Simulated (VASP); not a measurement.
# SnS₂: convergence, self-consistent run

SnS₂, P3m1 (no. 156), 3 atoms in the cell. VdW-DF-cx; PAW potentials Sn_d, S (PBE set). VASP 6.6.1. The cell is changed on purpose: last atom moved by 0.04 Å along z, cell strained by -1.0% along z.

Wanted: energy within 2 meV/atom.

What the run is for: energy.

POSCAR:
```
SnS2
1.0
    3.6390000000      0.0000000000      0.0000000000
   -1.8195000000      3.1514664444      0.0000000000
    0.0000000000      0.0000000000      5.8093200000
Sn S
1 2
Direct
    0.0000000000      0.0000000000      0.0000000000
    0.6666666700      0.3333333300      0.7500000000
    0.3333333300      0.6666666700      0.2568166300
```

The series start from Plane-wave cutoff (eV): 340; k-point mesh: 7 × 7 × 4; Bands in all (NBANDS): 24; Aspherical gradient terms in the spheres (LASPH): yes; Electronic algorithm: ALGO=Normal. Each series keeps the choices made before it, and each single choice may use up half of a tolerance.

## Plane-wave cutoff (eV)

| Plane-wave cutoff (eV) | Energy less reference (meV/atom) | SCF iterations | Time (s) |
|---|---|---|---|
| 210 | 25.1 | 14 | 14 |
| 260 | 5.9 | 12 | 16 |
| 300 | 3.3 | 14 | 28 |
| 340 | 2.2 | 14 | 32 |
| 390 | 1.2 | 14 | 32 |
| 460 | 0.7 | 14 | 47 |
| 550 | 0.3 | 14 | 53 |
| 690 (reference) | 0.0 | 14 | 72 |

Chosen: 460, the loosest value from which every tighter one stays within half of the tolerance.

## k-point mesh

| k-point mesh | Energy less reference (meV/atom) | SCF iterations | Time (s) |
|---|---|---|---|
| 2 × 2 × 2 | 514.5 | 14 | 28 |
| 3 × 3 × 2 | 107.8 | 14 | 30 |
| 4 × 4 × 2 | 22.9 | 14 | 33 |
| 5 × 5 × 3 | 8.3 | 14 | 35 |
| 6 × 6 × 3 | 3.6 | 14 | 37 |
| 7 × 7 × 4 | 0.7 | 14 | 47 |
| 9 × 9 × 5 | 0.1 | 14 | 64 |
| 11 × 11 × 6 | 0.0 | 14 | 90 |
| 14 × 14 × 8 (reference) | 0.0 | 14 | 150 |

Chosen: 7 × 7 × 4.

## Bands in all (NBANDS)

| Bands in all (NBANDS) | Energy less reference (meV/atom) | SCF iterations | Time (s) |
|---|---|---|---|
| 14 | 0.0 | 14 | 37 |
| 15 | 0.0 | 14 | 39 |
| 17 | 0.0 | 14 | 40 |
| 19 | 0.0 | 14 | 42 |
| 24 | 0.0 | 14 | 47 |
| 35 (reference) | 0.0 | 14 | 54 |

Chosen: 14.

## Aspherical gradient terms in the spheres (LASPH)

| Aspherical gradient terms in the spheres (LASPH) | Energy less reference (meV/atom) | SCF iterations | Time (s) |
|---|---|---|---|
| yes | 0.0 | 14 | 37 |
| no | 1.0 | 14 | 36 |

Chosen: yes; no other choice that stays within half of the tolerance saves 30 % of the time.

## Electronic algorithm

| Electronic algorithm | Energy less reference (meV/atom) | SCF iterations | Time (s) |
|---|---|---|---|
| ALGO=Normal | 0.0 | 14 | 37 |
| ALGO=Fast | 0.0 | 26 | 78 |
| ALGO=VeryFast | 0.0 | 26 | 71 |
| ALGO=All ISEARCH=1 | 0.0 | 17 | 85 |
| ALGO=All ISEARCH=0 | 0.0 | 17 | 85 |
| ALGO=Damped TIME=0.4 | 0.0 | 28 | 82 |
| ALGO=Damped TIME=0.1 | 0.0 | 54 | 134 |

Chosen: ALGO=Normal.

## All choices together

| Input | Energy less reference (meV/atom) | Time (s) |
|---|---|---|
| the program's defaults (naive) | 32.5 | 3.9 |
| chosen settings | 1.4 | 37 |
| reference settings throughout | 0.0 | 328 |

The tolerance is met.

## The input

INCAR:
```
SYSTEM = SnS2
GGA = CX
LUSE_VDW = .TRUE.
AGGAC = 0.0
ISMEAR = 0
SIGMA = 0.03
LWAVE = .FALSE.
LCHARG = .FALSE.
ISIF = 2
PREC = Accurate
LASPH = .TRUE.
LREAL = .FALSE.
ALGO = Normal
EDIFF = 1E-6
NELM = 120
GGA_COMPAT = .FALSE.
ENCUT = 460
EFERMI = MIDGAP
NBANDS = 14
```

KPOINTS:
```
Automatic mesh
0
Gamma
  7 7 4
  0 0 0
```

Commands:
```
cat potpaw_PBE.64/Sn_d/POTCAR potpaw_PBE.64/S/POTCAR > POTCAR
mpirun -np 1 vasp_std > vasp.out
```

The chosen input took VASP 6.6.1 37 s on 1 core (AMD EPYC 9R45 (Zen 5)), a shared host.

## An input that fails: too few electronic steps

The electronic loop stops at its limit of 6 steps.

Changes against the starting input:
```
- NELM = 120
+ NELM = 6
```
